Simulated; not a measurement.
**Rb2AgI3: ¹²⁷I nuclear quadrupole resonance**

Cell: a Materials Project structure (computed, not necessarily an observed phase).

```cif
data_Rb2AgI3
_symmetry_space_group_name_H-M 'Pnma'
_symmetry_Int_Tables_number 62
_cell_length_a 10.3724
_cell_length_b 4.9326
_cell_length_c 20.1009
_cell_angle_alpha 90.000
_cell_angle_beta 90.000
_cell_angle_gamma 90.000
loop_
_atom_site_label
_atom_site_type_symbol
_atom_site_symmetry_multiplicity
_atom_site_Wyckoff_symbol
_atom_site_fract_x
_atom_site_fract_y
_atom_site_fract_z
Rb1 Rb 4 c 0.4197 0.7500 0.2119
Rb5 Rb 4 c 0.7442 0.7500 0.5422
Ag Ag 4 c 0.8625 0.7500 0.8638
I13 I 4 c 0.8144 0.7500 0.7234
I17 I 4 c 0.6201 0.7500 0.9293
I21 I 4 c 0.5050 0.7500 0.3973
```

One atom of each set is listed.

All values are calculated (DFT, PBE, plane waves and PAW, scalar-relativistic, 420 eV cutoff, Γ-centred 3×6×2 k-points, Fermi–Dirac smearing 0.02 eV), not measured.

¹²⁷I: I = 5/2, Q = -688.2 mb (year-2017 value). Static lattice, zero field.

(1) At which frequencies do the ¹²⁷I NQR lines lie?

## Answers

(1) For I = 5/2 and η = 0 the lines are 3|C_Q|/20 and twice that; η pulls their ratio below 2. At large η the states mix, and weaker lines appear at sums of the main ones; lines under 5 % of the strongest are left out.

```tsv
site	atoms	V_zz (10²¹ V/m²)	C_Q (MHz)	η	line frequencies (MHz)
I13	4	22.0	-366	0.03	55.0, 109.9
I17	4	21.8	-362	0.17	56.1, 108.1
I21	4	25.1	-417	0.77	94.2, 114.7, 208.9
```

At I13 and I17 V_zz points along its bond to Ag (within 2°) in each case.

Without spin–orbit coupling the gradients at and beside I can be off by some per cent, at some sites by more.

Run time: the run behind this (24 atoms in its input) needed 8 min of wall time on one thread of Arm Neoverse V1. The command was `dft run input.yaml --threads 1 --pin off --max-ram 3072MiB --backend cpu --events-out ev --progress --plain --runs-dir out`. The host was shared, and the program was a development build.
